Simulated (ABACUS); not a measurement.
Crystal: CdS (Greenockite).

```
Cd S
1.0
     4.15000    0.00000    0.00000
    -2.07500    3.59401    0.00000
     0.00000    0.00000    6.73700
Cd S
2 2
Direct
  0.66667 0.33333 0.50000
  0.33333 0.66667 0.00000
  0.66667 0.33333 0.87500
  0.33333 0.66667 0.37500
```

Base run:

```yaml
Program: ABACUS 3.10.1
Functional: LDA
Potentials_or_basis: PseudoDojo NC SR 0.4.1 LDA standard
Cutoff: 1401 eV
Density_cutoff: 5606 eV
Basis: plane waves
k_mesh: 6 × 6 × 3
Occupations: fermi-dirac, width 0.05 eV
Spin: no spin polarisation
```

Its results: band gap on the k mesh 0.91 eV, direct; largest force 0.061 eV/Å.

Question: The run is repeated on the same cell with these changes: functional from LDA to PBE; potentials or basis from PseudoDojo NC SR 0.4.1 LDA standard to SPMS ONCV 1.0 PBE. What comes out?

Answer: Band gap on the k mesh 1.20 eV, direct; largest force 0.068 eV/Å.

Of two timed runs behind this (inputs of 4 atoms), the shorter needed 40 s of wall time and the longer 45 s, on 4 MPI ranks of Intel Xeon Platinum 8375C (Ice Lake) or Intel Xeon Platinum 8488C (Sapphire Rapids). The hosts were shared, so the times are rough.
